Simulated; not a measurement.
## CaS (Oldhamite): the effect of functional

The system is CaS (Oldhamite).

```
Ca S
1.0
     0.00000    2.82392    2.82392
     2.82392    0.00000    2.82392
     2.82392    2.82392    0.00000
Ca S
1 1
Direct
  0.00000 0.00000 0.00000
  0.50000 0.50000 0.50000
```

The cell isn't the ideal one: volume scaled by 0.98.

Alike in all runs:

| Quantity | Value |
| --- | --- |
| Program | unnamed code |
| Task | single point |
| Potentials or basis | built-in PAW |
| k mesh | 8 × 8 × 8 |
| Occupations | fermi-dirac, width 0.05 eV |
| Spin | no spin polarisation |

One run gave: gap on the mesh 2.74 eV; pressure 1.6 GPa. Which functional did it use?
A. LDA
B. r2SCAN
C. PBEsol

B.

```csv
functional,cutoff,gap on the mesh (eV),pressure (GPa)
LDA,420 eV (not typed: the program's choice for these potentials),2.09,-2.8
PBEsol,420 eV (not typed: the program's choice for these potentials),2.18,-0.5
r2SCAN,500 eV (not typed: the program's choice for these potentials),2.74,1.6
```

Caveats: the PAW data sets come from PBE, with cores solved anew for the run's functional, which leaves a small shift of forces and pressure.

A k mesh can miss the band edges.

Wall-clock times with 2 atoms in the input: LDA single point, 0.6 s; PBEsol single point, 0.81 s; r2SCAN single point, 1.4 s. They ran on 2 threads of Arm Neoverse V2. Each time covers all that its run computed. The hosts were shared with other jobs. The program was a development build.
